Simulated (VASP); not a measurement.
BeAu:

```
CELL_PARAMETERS angstrom
4.66800 0.00000 0.00000
0.00000 4.66800 0.00000
0.00000 0.00000 4.66800
ATOMIC_POSITIONS crystal
Be 0.84400 0.84400 0.84400
Be 0.65600 0.15600 0.34400
Be 0.34400 0.65600 0.15600
Be 0.15600 0.34400 0.65600
Au 0.15000 0.15000 0.15000
Au 0.35000 0.85000 0.65000
Au 0.65000 0.35000 0.85000
Au 0.85000 0.65000 0.35000
```

```yaml
Program: VASP 6.6.1
Task: relaxation of cell and atoms
Functional: r2SCAN
Potentials_or_basis: VASP PAW PBE potentials, release 64 (Be, Au)
Cutoff: 600 eV
k_mesh: 8 × 8 × 8
Occupations: gaussian, width 0.1 eV
Spin: no spin polarisation
```

At the start: pressure 2.3 GPa; volume 12.71 Å³/atom.

Problem. Where does the relaxation end?

Solution. Over 11 steps the energy falls by 2.3 meV/atom and the volume is 12.87 Å³/atom (+1.3 %); space group P2_13 (No. 198, to 0.05 Å).

The path:
```
step  energy change (eV)  largest force (eV/Å)  pressure (GPa)  volume (Å³)
   1              0.0000                0.1021            2.28       101.72
   2             -0.0040                0.0610           -2.01       104.40
   3             -0.0112                0.0784           -0.15       103.19
   4             -0.0130                0.0704           -0.12       103.15
   5             -0.0166                0.0448           -0.02       103.03
   6             -0.0151                0.0811            0.29       102.80
   7             -0.0174                0.0270            0.08       102.95
   8             -0.0178                0.0175           -0.20       103.12
   9             -0.0178                0.0164           -0.23       103.14
  10             -0.0180                0.0098           -0.12       103.06
  11             -0.0180                0.0032           -0.01       102.99
```

Final structure:
```cif
data_structure
_symmetry_space_group_name_H-M 'P 1'
_symmetry_Int_Tables_number 1
_cell_length_a 4.6874
_cell_length_b 4.6874
_cell_length_c 4.6874
_cell_angle_alpha 90.000
_cell_angle_beta 90.000
_cell_angle_gamma 90.000
_cell_volume 102.99
loop_
_atom_site_label
_atom_site_type_symbol
_atom_site_fract_x
_atom_site_fract_y
_atom_site_fract_z
_atom_site_occupancy
Be1 Be 0.84615 0.84615 0.84615 1
Be2 Be 0.65385 0.15385 0.34615 1
Be3 Be 0.34615 0.65385 0.15385 1
Be4 Be 0.15385 0.34615 0.65385 1
Au1 Au 0.15408 0.15408 0.15408 1
Au2 Au 0.34592 0.84592 0.65408 1
Au3 Au 0.65408 0.34592 0.84592 1
Au4 Au 0.84592 0.65408 0.34592 1
```

Caveat: the PAW data sets were made with another functional, which shifts forces and pressure a little.

The r2SCAN cell relaxation behind this (8 atoms in its input) took 53 min of wall time on one MPI rank of AMD EPYC 9R45 (Zen 5). Launch command: `mpirun -np 1 vasp_std > vasp.out`. The host was shared with other jobs.
